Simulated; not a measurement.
Molecular dynamics on a 2×2×2 supercell (32 atoms) of Li3Bi (Fm-3m), relaxed with r2SCAN. Forces come from PBEsol in a PAW code: a Langevin thermostat at fixed volume, 100 K, steps of 1 fs. Classical nuclei, no spin polarisation; a few dozen steps show the first response, not equilibrium.

```yaml
crystal:
  lattice:
    - [0.0, 6.7013849596, 6.7013849596]
    - [6.7013849596, 0.0, 6.7013849596]
    - [6.7013849596, 6.7013849596, 0.0]
  atoms:
    - { symbol: Li, position: [0.375, 0.375, 0.375] }
    - { symbol: Li, position: [0.25, 0.25, 0.25] }
    - { symbol: Li, position: [0.125, 0.125, 0.125] }
    - { symbol: Bi, position: [0.0, 0.0, 0.0] }
    - { symbol: Li, position: [0.375, 0.375, 0.875] }
    - { symbol: Li, position: [0.25, 0.25, 0.75] }
    - { symbol: Li, position: [0.125, 0.125, 0.625] }
    - { symbol: Bi, position: [0.0, 0.0, 0.5] }
    - { symbol: Li, position: [0.375, 0.875, 0.375] }
    - { symbol: Li, position: [0.25, 0.75, 0.25] }
    - { symbol: Li, position: [0.125, 0.625, 0.125] }
    - { symbol: Bi, position: [0.0, 0.5, 0.0] }
    - { symbol: Li, position: [0.375, 0.875, 0.875] }
    - { symbol: Li, position: [0.25, 0.75, 0.75] }
    - { symbol: Li, position: [0.125, 0.625, 0.625] }
    - { symbol: Bi, position: [0.0, 0.5, 0.5] }
    - { symbol: Li, position: [0.875, 0.375, 0.375] }
    - { symbol: Li, position: [0.75, 0.25, 0.25] }
    - { symbol: Li, position: [0.625, 0.125, 0.125] }
    - { symbol: Bi, position: [0.5, 0.0, 0.0] }
    - { symbol: Li, position: [0.875, 0.375, 0.875] }
    - { symbol: Li, position: [0.75, 0.25, 0.75] }
    - { symbol: Li, position: [0.625, 0.125, 0.625] }
    - { symbol: Bi, position: [0.5, 0.0, 0.5] }
    - { symbol: Li, position: [0.875, 0.875, 0.375] }
    - { symbol: Li, position: [0.75, 0.75, 0.25] }
    - { symbol: Li, position: [0.625, 0.625, 0.125] }
    - { symbol: Bi, position: [0.5, 0.5, 0.0] }
    - { symbol: Li, position: [0.875, 0.875, 0.875] }
    - { symbol: Li, position: [0.75, 0.75, 0.75] }
    - { symbol: Li, position: [0.625, 0.625, 0.625] }
    - { symbol: Bi, position: [0.5, 0.5, 0.5] }
kpoints:
  mp_grid: { grid: [2, 2, 2] }
hamiltonian:
  xc: pbesol
scf:
  occupations: { method: fermi_dirac, width: 0.02 }
md:
  ensemble: nvt_langevin
  temperature: 100
  timestep: 1.0
  n_steps: 40
  initial_velocities: maxwell_boltzmann
  seed: 1290
```

Run as `dft run input.yaml --threads 4 --pin off --max-ram 4608MiB --backend cpu --events-out ev --progress --plain --runs-dir out`. Wall time 7.4 min on 4 threads of Arm Neoverse N1, with other jobs on the host; peak host memory 2.4 GiB.

```tsv
step	t (fs)	T (K)	free energy F from step 0 (meV/atom)	kinetic energy (meV/atom)	largest force (eV/Å)
0	0	97	0.0	12.5	0.00
1	1	97	0.0	12.5	0.03
2	2	90	0.1	11.6	0.06
3	3	88	0.3	11.4	0.08
4	4	88	0.5	11.4	0.11
5	5	82	0.8	10.7	0.13
6	6	81	1.1	10.4	0.16
7	7	75	1.4	9.8	0.19
8	8	75	1.8	9.7	0.21
9	9	74	2.2	9.5	0.24
10	10	71	2.6	9.2	0.26
11	11	67	3.1	8.7	0.28
12	12	62	3.5	8.0	0.30
13	13	59	4.0	7.6	0.32
14	14	56	4.4	7.2	0.34
15	15	53	4.9	6.9	0.35
16	16	53	5.4	6.8	0.37
17	17	53	5.8	6.8	0.39
18	18	51	6.3	6.7	0.40
19	19	49	6.7	6.3	0.41
20	20	46	7.0	6.0	0.42
21	21	44	7.4	5.7	0.43
22	22	45	7.7	5.8	0.44
23	23	42	7.9	5.5	0.44
24	24	42	8.1	5.4	0.44
25	25	43	8.3	5.5	0.44
26	26	42	8.4	5.4	0.44
27	27	39	8.5	5.0	0.44
28	28	39	8.6	5.0	0.44
29	29	39	8.6	5.1	0.43
30	30	43	8.6	5.6	0.42
31	31	46	8.5	5.9	0.42
32	32	50	8.3	6.5	0.40
33	33	55	8.1	7.2	0.39
34	34	56	7.9	7.3	0.38
35	35	58	7.6	7.5	0.38
36	36	59	7.4	7.6	0.37
37	37	62	7.1	8.0	0.36
38	38	65	6.9	8.3	0.35
39	39	68	6.6	8.8	0.33
40	40	71	6.4	9.2	0.32
```

The temperature starts at 97 K, is lowest at step 28 (39 K, 28 fs) and ends at 71 K. The thermostat hasn't had time to restore it. The atoms start on their lattice sites with kinetic energy alone, so much of it first passes into potential energy. By the last step the atoms have moved 0.10 Å in the root mean square, the drift of the whole cell taken out, 0.20 Å at most.

Positions (Å) and forces (eV/Å) at step 40:
```
Li   5.072   5.042   5.077    -0.119  -0.005  -0.089
Li   3.339   3.258   3.391     0.040   0.055  -0.008
Li   1.704   1.608   1.708    -0.066   0.183  -0.007
Bi   0.004   0.018  -0.007     0.014  -0.013   0.098
Li   8.345   8.381   5.051     0.057  -0.065  -0.085
Li   6.782   6.673   3.305    -0.088  -0.024   0.025
Li   5.010   4.951   1.712    -0.008   0.121  -0.089
Bi   3.319   3.353  -0.034     0.079  -0.033   0.124
Li   8.427   5.014   8.443    -0.084   0.013  -0.071
Li   6.730   3.238   6.714     0.002   0.097   0.015
Li   4.984   1.617   5.003     0.047   0.082   0.084
Bi   3.350  -0.007   3.351    -0.069  -0.129  -0.073
Li  11.733   8.502   8.375    -0.066  -0.292   0.117
Li   9.966   6.691   6.698     0.011   0.081   0.132
Li   8.361   4.976   5.079    -0.068   0.114  -0.114
Bi   6.654   3.340   3.363    -0.022   0.036  -0.032
Li   5.027   8.324   8.217    -0.021   0.098   0.238
Li   3.178   6.751   6.641     0.101  -0.065  -0.036
Li   1.701   5.076   4.984     0.018  -0.061  -0.013
Bi   0.000   3.397   3.363     0.013  -0.076   0.077
Li   8.375  11.609   8.277    -0.083   0.214   0.161
Li   6.740  10.089   6.503    -0.060  -0.020   0.105
Li   5.012   8.346   5.055    -0.005   0.026  -0.158
Bi   3.372   6.696   3.354    -0.007   0.150   0.008
Li   8.315   8.508  11.720     0.145  -0.264  -0.107
Li   6.716   6.744  10.084    -0.034  -0.059  -0.043
Li   5.085   5.010   8.286    -0.108   0.099   0.136
Bi   3.361   3.344   6.701    -0.078  -0.044  -0.121
Li  11.702  11.817  11.806    -0.002  -0.121  -0.182
Li   9.997  10.168  10.033     0.121  -0.060   0.050
Li   8.290   8.413   8.446     0.168  -0.069  -0.143
Bi   6.713   6.689   6.694     0.171   0.030  -0.001
```
